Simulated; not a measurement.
Here is a calculation.

File input.yaml:

```yaml
crystal:
  lattice:
    - [0.0, 2.91, 2.91]
    - [2.91, 0.0, 2.91]
    - [2.91, 2.91, 0.0]
  atoms:
    - { symbol: Se, position: [0.25, 0.25, 0.25] }
    - { symbol: Mn, position: [0.0, 0.0, 0.0], spin: 4.0 }
kpoints:
  mp_grid: { grid: [8, 8, 8] }
scf:
  occupations: { method: gaussian, width: 0.1 }
hamiltonian:
  xc: blyp
  dispersion: d3bj
  pseudopotentials: { kind: all_electron, lapw: { basis_error: 0.001 } }
magnetization:
  spin_polarized: true
output:
  forces: true
  stress: true
relax:
  f_tol: 0.01
  max_steps: 60
  cell: {}
```

Potentials or basis: all-electron LAPW, scalar-relativistic.

The run is started by

```bash
$ dft run input.yaml --threads 2 --pin off --max-ram 6144MiB --backend cpu --events-out ev --progress --plain --runs-dir out
```

**Question.** What does it give for the net moment?

**Answer.** 4.79 μB per cell.

**Question.** What does it give for the site moments?

**Answer.** Se +0.12; Mn +4.23 μB.

**Question.** Estimate the relaxed volume.

**Answer.** 24.23 Å³/atom.

Final structure:
```cif
data_structure
_symmetry_space_group_name_H-M 'P 1'
_symmetry_Int_Tables_number 1
_cell_length_a 4.0920
_cell_length_b 4.0920
_cell_length_c 4.0920
_cell_angle_alpha 60.000
_cell_angle_beta 60.000
_cell_angle_gamma 60.000
_cell_volume 48.45
loop_
_atom_site_label
_atom_site_type_symbol
_atom_site_fract_x
_atom_site_fract_y
_atom_site_fract_z
_atom_site_occupancy
Se1 Se 0.25000 0.25000 0.25000 1
Mn1 Mn 0.00000 0.00000 0.00000 1
```

Caveat: a cell with one magnetic atom can't hold antiferromagnetic order, which such compounds often take.

Timing: the BLYP+D3(BJ) cell relaxation behind this (2 atoms in its input) needed 97 s of wall time on 2 threads of Intel Xeon Platinum 8259CL (Skylake/Cascade Lake), with a peak memory of 0.47 GiB. The host was shared with other jobs. The program was a development build.
